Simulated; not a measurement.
Runs of the program on Tl. It takes space group P6_3/mmc (No. 194, hexagonal). The conventional cell has a = 3.509 Å, b = 3.509 Å, c = 11.266 Å, α = 90.00°, β = 90.00°, γ = 120.00°. Tl (site symmetry -6m2) has 12 Tl at 3.47 to 3.51 Å as nearest neighbours. Around Tl (site symmetry -3m) lie 12 Tl at 3.47 to 3.51 Å.

```tsv
level	pressure (GPa)
PBE	1.2
LDA	-3.3
r2SCAN	(a)
PBEsol	-1.7
```

Alike in all rows: task band structure; potentials or basis all-electron LAPW, scalar-relativistic; no spin polarisation; cell as given; k mesh 9 × 9 × 3; cutoff (eV) 147; smearing fermi-dirac 0.05 eV; basis error allowed 0.002 eV/atom.

**Question.** Estimate the missing entries.

**Answer.** (a) -0.1.

Timing: 4 timed runs behind this (inputs of 4 atoms) took 23 to 29 s of wall time each, on 2 threads of AMD EPYC 7R13 (Zen 3). The hosts were shared, and the program was a development build.
